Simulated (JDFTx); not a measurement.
Crystal: Th.

```
CELL_PARAMETERS angstrom
-2.05500 2.05500 2.05500
2.05500 -2.05500 2.05500
2.05500 2.05500 -2.05500
ATOMIC_POSITIONS crystal
Th 0.00000 0.00000 0.00000
```

This isn't the form of Th at room conditions, which is fcc.

Base run:

```yaml
Program: JDFTx 1.7.0 (patched build)
Functional: PBEsol
Potentials_or_basis: unnamed-code-NC-SR-PBE with smoothed tails
Cutoff: 952 eV
Density_cutoff: 3810 eV
k_mesh: 9 × 9 × 9
Occupations: fermi-dirac, width 0.05 eV
Spin: no spin polarisation
```

Its results: band gap on the k mesh none (metal or under the smearing width); pressure -6.3 GPa.

**Question.** After a change of settings the same cell gave: band gap on the k mesh none (metal or under the smearing width); pressure -2.0 GPa. Which change was it?
A. functional from PBEsol to RPBE
B. functional from PBEsol to LDA
C. functional from PBEsol to PBE
D. functional from PBEsol to BLYP

**Answer.** A.

RPBE binds less tightly than PBEsol, so the same cell stands under more pressure.

Caveats: the potentials were made for another functional, which shifts forces and pressure; spin-orbit coupling is left out, which moves the levels of the heavy elements.

Run times: 8 timed runs behind this needed 2.3 to 4.4 min of wall time each (median 3.8 min), on one thread of Arm Neoverse N1 or Arm Neoverse V1. For example: PBE single point (2 runs), 2.3 to 4 min each; PBEsol single point, 3.6 min; RPBE single point, 4 min; BLYP single point, 4.4 min. Each time covers all that its run computed. The hosts were shared with other jobs.
